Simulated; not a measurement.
Runs of the program on BaFeO3. Symmetry: Pm-3m, No. 221, cubic system. The conventional cell has a = 4.020 Å, b = 4.020 Å, c = 4.020 Å, α = 90.00°, β = 90.00°, γ = 90.00°. Ba (site symmetry m-3m) is surrounded by 12 O at 2.84 Å. Around Fe (site symmetry m-3m) lie 6 O at 2.01 Å. Around O (site symmetry 4/mmm) lie 2 Fe at 2.01 Å.

| task | level | cell | smearing | points for each segment of the path | gap on the mesh (eV) | pressure (GPa) | moment (μB) | relaxed volume (Å³/atom) |
| --- | --- | --- | --- | --- | --- | --- | --- | --- |
| relaxation of cell and atoms | BLYP+D3(BJ) | relaxed | fermi-dirac 0.05 eV | - | - | 0.0 | (d) | 12.39 |
| relaxation of cell and atoms | revPBE | relaxed | fermi-dirac 0.05 eV | - | - | 0.0 | 3.86 | 12.72 |
| relaxation of cell and atoms | BLYP+D4 | relaxed | fermi-dirac 0.05 eV | - | none | 0.0 | 3.80 | 12.48 |
| relaxation of cell and atoms | RPBE | relaxed | fermi-dirac 0.05 eV | - | none | 0.0 | 3.87 | (b) |
| single point | PBE | as given | gaussian 0.015 eV | - | none | (a) | 3.88 | - |
| relaxation of cell and atoms | revPBE+D4 | relaxed | fermi-dirac 0.05 eV | - | - | 0.0 | (c) | 12.26 |
| band structure | revPBE | as given | fermi-dirac 0.05 eV | 14 | none | -2.7 | 3.87 | - |

Alike in all rows: potentials or basis built-in PAW; spin collinear, ferromagnetic start; k mesh 7 × 7 × 7; cutoff (eV) 420.

Fill in the values left out.

(a) -5.9; (b) 12.84; (c) 3.83; (d) 3.79.

Caveats: a cell with one magnetic atom can't hold antiferromagnetic order, which such compounds often take; the PAW data sets come from PBE, with cores solved anew for the run's functional, which leaves a small shift of forces and pressure (some runs); the plane-wave basis is chosen anew once the cell has moved, so the energies of steps on either side of that aren't comparable (some runs); semilocal functionals often make such compounds metallic where correlation or magnetic order opens a gap, which also shifts bond lengths (some runs); pairwise dispersion overbinds metals, which lowers pressure and volume (some runs); spin-orbit coupling is left out, which moves the levels of the heavy elements (some runs).

A k mesh can miss the band edges, and the runs leave out spin-orbit coupling on Ba.

A gap of «none» marks a metal or a gap under the smearing width.

Wall time of the runs with 5 atoms in the input: PBE single point, 1.5 s; revPBE band structure, 4 s; revPBE cell relaxation, 6.2 s; RPBE cell relaxation, 6.4 s; BLYP+D3(BJ) cell relaxation, 6.7 s; revPBE+D4 cell relaxation, 7.2 s; BLYP+D4 cell relaxation, 7.6 s. They ran on 2 threads of AMD EPYC 9R45 (Zen 5). Launch command: `dft run input.yaml --threads 2 --pin off --max-ram 5632MiB --backend cpu --events-out ev --progress --plain --runs-dir out`. This isn't a like-for-like benchmark. The hosts were shared, so the times are rough. The program was a development build.
